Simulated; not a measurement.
The system is Y2C.

```xyz
3
Lattice="1.8124 1.0464 5.9880 -1.8124 1.0464 5.9880 0.0000 -2.0928 5.9880" Properties=species:S:1:pos:R:3 pbc="T T T"
Y     0.0000    0.0000   13.3305
Y     0.0000    0.0000    4.6335
C     0.0000    0.0000    0.0000
```

Base run:

| Quantity | Value |
| --- | --- |
| Program | unnamed code |
| Functional | r2SCAN0 form with a typed share of exact exchange |
| Potentials or basis | built-in PAW |
| Cutoff | 500 eV (not typed: the program's choice for these potentials) |
| k mesh | 5 × 5 × 5 |
| Occupations | fermi-dirac, width 0.05 eV |
| Spin | no spin polarisation |

Its results: band gap on the k mesh 1.35 eV, indirect (least direct gap 1.74 eV); pressure 0.5 GPa; largest force 0.345 eV/Å.

Question: After a change of settings the same cell gave: band gap on the k mesh 0.88 eV, indirect (least direct gap 1.28 eV); pressure 0.7 GPa; largest force 0.291 eV/Å. Which change was it?
A. functional from r2SCAN0 form with a typed share of exact exchange to r2SCAN0; share of exact exchange from 0.35 to 0.25
B. share of exact exchange from 0.35 to 0
C. share of exact exchange from 0.35 to 0.5
D. share of exact exchange from 0.35 to 0.15

Answer: A.

Caveats: odd divisions of the mesh miss points on the zone boundary, where band edges often lie, so the gap on the mesh can be too wide; the PAW data sets come from PBE, with cores solved anew for the run's functional, which leaves a small shift of forces and pressure; the thresholds are loose for stress.

Cost: 6 timed runs behind this (inputs of 3 atoms) took 2.9 to 77 s of wall time each (median 75 s), on 2 threads of Arm Neoverse V1. Of these: r2SCAN0 single point, 74 s. Launch command: `dft run input.yaml --threads 2 --pin off --max-ram 5632MiB --backend cpu --events-out ev --progress --plain --runs-dir out`. The hosts were shared with other jobs. The program was a development build.
